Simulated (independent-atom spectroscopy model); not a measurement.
## AgAsSe₂: electron backscattering and penetration

Material: AgAsSe₂, density 6.276 g/cm³ (from a cell in the Crystallography Open Database). Monte Carlo simulation with 6000 electron tracks, free-atom Dirac elastic cross sections and the Joy-Luo stopping power; no straggling, secondaries or channelling.

Input settings:

```yaml
task: "sem"
elements: ["Ag", "As", "Se"]
counts: [1, 1, 2]
density: 6.276   # g/cm^3
beam_energy: [15, 25, 50]   # keV
tilt: 0   # deg
```

Beam tilt 0° from the normal.

```csv
beam (keV),backscatter coefficient,mean exit energy / beam energy,depth holding 99 % of tracks (nm),median deposition depth (nm),radius holding 90 % of exits (nm)
15,0.36,0.72,950,290,520
25,0.36,0.72,2200,660,1200
50,0.36,0.71,6800,2100,3900
```

Run: 3.0 s of CPU time on 1 thread of Intel(R) Xeon(R) Processor @ 2.60GHz (shared host), peak memory 0.87 GiB.
